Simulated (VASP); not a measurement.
## BP: equation of state with PBE

BP:

```
CELL_PARAMETERS angstrom
3.18832 0.00000 0.00000
-1.59416 2.76116 0.00000
0.00000 0.00000 5.29007
ATOMIC_POSITIONS crystal
P 0.33333 0.66667 0.37459
P 0.66667 0.33333 0.87459
B 0.33333 0.66667 0.00041
B 0.66667 0.33333 0.50041
```

Measurements of this composition are mostly on another form, of space group No. 216.

```
Program                : VASP 6.6.1
Task                   : equation of state
Functional             : PBE
Potentials or basis    : VASP PAW PBE potentials, release 64 (P, B)
Cutoff                 : 520 eV
k mesh                 : 10 × 10 × 5
Occupations            : fermi-dirac, width 0.05 eV
Spin                   : no spin polarisation
Further INCAR settings : ALGO = Normal; EDIFF = 1e-07; NBANDS = 16
```

```json
{
  "Equilibrium volume": "11.75 Å³/atom",
  "Bulk modulus at fixed shape and positions": "162 GPa",
  "Pressure derivative of the bulk modulus": "3.8"
}
```

Energy against volume, from the lowest point:
```csv
volume (Å³/atom),energy (meV/atom)
10.944,30.81
11.177,14.80
11.410,4.72
11.643,0.00
11.876,0.17
12.108,4.79
12.341,13.45
```

All runs of the series together: 5.1 min on 1 thread of Intel(R) Xeon(R) Platinum 8488C (Sapphire Rapids) (shared host).

Caveat: the cell was scaled at fixed shape and fractional positions, which overstates the stiffness of a crystal with free parameters, most of all of layers and chains.
